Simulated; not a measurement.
**AgI: from pressures at one cell to lattice constants**

```xyz
2
Lattice="0.0000 3.0335 3.0335 3.0335 0.0000 3.0335 3.0335 3.0335 0.0000" Properties=species:S:1:pos:R:3 pbc="T T T"
Ag    0.0000    0.0000    0.0000
I     3.0335    3.0335    3.0335
```

The cell is COD entry 1509386, as deposited and not checked against the literature; nothing was relaxed.

No spin–orbit coupling, which matters for the heavy atoms here.

All-electron LAPW, scalar-relativistic.

Settings: a Γ-centred 8×8×8 k mesh, Fermi–Dirac smearing of 0.02 eV, basis error target 0.25 meV/atom, no spin polarisation.

With PBE, a Birch–Murnaghan fit over five volumes gives V0 = 29.20 Å³/atom, B0 = 34.6 GPa and B0′ = 5.45. At the listed cell (27.91 Å³/atom) the functionals give these pressures:

```
functional  P (GPa)
       PBE     1.76
       LDA    -3.73
    PBEsol    -1.70
    r²SCAN     1.22
```

Task: Taking the stiffness at this cell, B = B0 + B0′P = 44.2 GPa, to hold for all functionals, estimate each one's zero-pressure volume for this shape.

Result: Murnaghan's form from the cell, V0 = V (1 − B0′P/B)^(−1/B0′), gives LDA 26.04, PBEsol 26.96, r²SCAN 28.76 Å³/atom, against 29.20 for PBE; in length, LDA -3.7 %, PBEsol -2.6 %, r²SCAN -0.5 % from PBE. Each functional's own stiffness differs, by 20 to 30 % at times, and the shifts of volume are uncertain by as much.

Task: A second LDA run at V/V(cell) = 0.96 gives -2.13 GPa. Use both LDA points to improve its estimate.

Result: The mean modulus over that step is −ΔP/Δln V = 39 GPa. A Murnaghan curve with the same B0′ through both points has B0 = 55 GPa and V0 = 25.66 Å³/atom, which replaces the first estimate of 26.04.

Task: A second PBEsol run at V/V(cell) = 0.96 gives 0.02 GPa. Use both PBEsol points to improve its estimate.

Result: The mean modulus over that step is −ΔP/Δln V = 42 GPa. A Murnaghan curve with the same B0′ through both points has B0 = 47 GPa and V0 = 26.81 Å³/atom, which replaces the first estimate of 26.96.

Timing: 17 timed runs behind this (inputs of 2 atoms) needed 6.3 to 18 s of wall time each (median 12 s), on one thread of Intel Xeon Platinum 8488C (Sapphire Rapids), where recorded. Some hosts were shared, so the times are rough. The program was a development build.
